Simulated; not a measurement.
NbRu: course of a relaxation

Computed with DFT PBEsol, scalar-relativistic, plane waves, PAW. Settings: 420 eV cutoff, 14×14×14 k-mesh, Gaussian smearing of 0.10 eV, no spin polarisation.

What was changed: relaxed at -3 GPa.

Command:

```bash
dft run input.yaml --threads 1 --pin off --max-ram 2560MiB --backend cpu --events-out ev --progress --plain --runs-dir out
```

Input:

```yaml
crystal:
  lattice:
    - [3.1688806046, 0.0, 0.0]
    - [0.0, 3.1688806046, 0.0]
    - [0.0, 0.0, 3.1688806046]
  atoms:
    - { symbol: Nb, position: [0.0, 0.0, 0.0] }
    - { symbol: Ru, position: [0.5, 0.5, 0.5] }
basis:
  ecutwfc: 420
kpoints:
  mp_grid: { grid: [14, 14, 14] }
hamiltonian:
  xc: pbesol
scf:
  occupations: { method: gaussian, width: 0.1 }
output:
  forces: true
  stress: true
  eigenvalues: true
relax:
  adjacent_minimum: "off"
  f_tol: 0.008
  max_steps: 50
  cell: { stress_tol: 0.08, p_target: -3.0 }
```

F is the free energy. Steps run on the plane waves of an earlier cell, but the last one, and at times one on the way, on a freshly chosen basis, so a repeated geometry can differ a little in energy. The relaxation lowers the enthalpy F + PV at the target pressure, so F itself can rise.

At step 2 F + PV rises: a step can overshoot before the optimiser corrects it.

Steps:

```csv
step,F − F(1) (eV),largest force component (eV/Å),V (Å³/atom),P (GPa)
1,0.0000,0.000,15.911,-6.75
2,-0.0100,0.000,15.168,5.15
3,-0.0152,0.000,15.669,-3.20
4,-0.0157,0.000,15.656,-2.99
5,-0.0156,0.000,15.656,-2.99
```

Relaxed structure:

```
CELL_PARAMETERS angstrom
3.15185 0.00000 0.00000
0.00000 3.15185 0.00000
0.00000 0.00000 3.15185
ATOMIC_POSITIONS crystal
Nb 0.00000 0.00000 0.00000
Ru 0.50000 0.50000 0.50000
```

Symmetry: Pm-3m, No. 221, cubic system. Conventional cell: a = 3.152 Å, b = 3.152 Å, c = 3.152 Å, α = 90.00°, β = 90.00°, γ = 90.00°. Around Nb (site symmetry m-3m) lie 8 Ru at 2.73 Å. Ru (site symmetry m-3m) has 8 Nb at 2.73 Å as nearest neighbours.

The run converged. Time: 23 s on 1 thread of Arm Neoverse V1, with other jobs on the host, peak memory 0.36 GiB.